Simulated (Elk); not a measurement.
**Convergence of GeAs**

```yaml
crystal:
  lattice:
    - [-1.86660, 1.86660, 3.02904]
    - [1.86660, -1.86660, 3.02904]
    - [1.86660, 1.86660, -3.02904]
  atoms:
    - { symbol: Ge, position: [0.99805, 0.99805, 0.00000] }
    - { symbol: As, position: [0.41595, 0.41595, 0.00000] }
```

Atom numbers follow the list: Ge1, As2.

The cell is the one relaxed in the Materials Project (mp-7591), not relaxed further here; entries there can be hypothetical.

Sphere radii of the base run: Ge 2.20, As 2.20 bohr.

Theory: Elk 11.2.3 with local patches, DFT, PBE, all-electron APW+lo, Dirac cores, scalar-relativistic bands.

Settings: a Γ-centred 12×12×12 k mesh, Fermi–Dirac smearing of 0.0272 eV, R·Kmax = 8 on the mean sphere radius, lmax = 10, no spin polarisation; no run of a second program bears this one out, and levels, gaps and moments can depend on Elk's basis and start. One setting is then changed at a time.

```
    rgkmax  free energy less the base's (meV/atom)  Vzz As2 (10²¹ V/m²)  Ge1 1s below the Fermi level (eV)  charge in the sphere of Ge1 (e)  loops  basis size at Γ
8.0 (base)                                     0.0                -4.67                           10953.31                           29.947     17              279
         4                                    4044                -5.21                           10951.78                           29.853     16               67
         5                                    1597                -4.55                           10952.62                           29.910     16              101
       4.5                                    2597                -4.67                           10952.28                           29.883     16               75
```

Timing: 4 timed runs behind this (inputs of 2 atoms) needed 76 s to 5.1 min of wall time each, on one thread of Arm Neoverse V1 (where recorded). Launch command of the longest: `OMP_NUM_THREADS=1 elk`. Some hosts were shared with other jobs.
